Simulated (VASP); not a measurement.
A run of VASP 6.6.1 is set up as follows.

Contents of INCAR:

```
SYSTEM = LiBr
ALGO = Normal ; EDIFF = 1E-6
EDIFFG = -0.005 ; ENCUT = 600
GGA = PS ; IBRION = 2
ISIF = 3 ; ISMEAR = 0
LASPH = .True. ; LCHARG = .False.
LREAL = .False. ; LWAVE = .False.
NELM = 100 ; NSW = 100
PREC = Accurate ; SIGMA = 0.02
```

The input KPOINTS:

```
k-points
0
Gamma
  6 6 4
  0 0 0
```

POSCAR

```
LiBr
1.0
    4.1398709784      0.0000000000      0.0000000000
   -2.0699354892      3.5852334357      0.0000000000
    0.0000000000      0.0000000000      6.6932914900
Li Br
2 2
Direct
    0.6666666700      0.3333333300      0.8768752400
    0.3333333300      0.6666666700      0.3768752400
    0.6666666700      0.3333333300      0.4981227600
    0.3333333300      0.6666666700      0.9981227600
```

Potentials or basis: VASP PAW PBE potentials, release 64 (Li_sv, Br).

Run with:

```console
$ cat potpaw_PBE.64/Li_sv/POTCAR potpaw_PBE.64/Br/POTCAR > POTCAR
$ mpirun -np 1 vasp_std > vasp.out
```

**Question.** What does it give for the space group after relaxing (to 0.05 Å)?

**Answer.** P6_3mc (No. 186).

**Question.** Predict the relaxed volume.

**Answer.** 24.48 Å³/atom.

**Question.** Predict the band gap on the k mesh.

**Answer.** 4.83 eV, direct.

Final structure:
```xyz
4
Lattice="4.1354 0.0000 0.0000 -2.0677 3.5813 0.0000 0.0000 0.0000 6.6129" Properties=species:S:1:pos:R:3 pbc="T T T"
Li    2.0677    1.1938    5.8059
Li    0.0000    2.3876    2.4995
Br    2.0677    1.1938    3.2868
Br    0.0000    2.3876    6.5932
```

Caveat: the cutoff is under 1.25 times the usual one of these potentials, so pressure, stress and relaxed cells hold a basis-set (Pulay) error; the PAW data sets were made with another functional, which shifts forces and pressure a little. A k mesh can miss the band edges.

The PBEsol cell relaxation behind this (4 atoms in its input) needed 1.8 min on one MPI rank of Intel Xeon Platinum 8488C (Sapphire Rapids). The host was shared with other jobs.
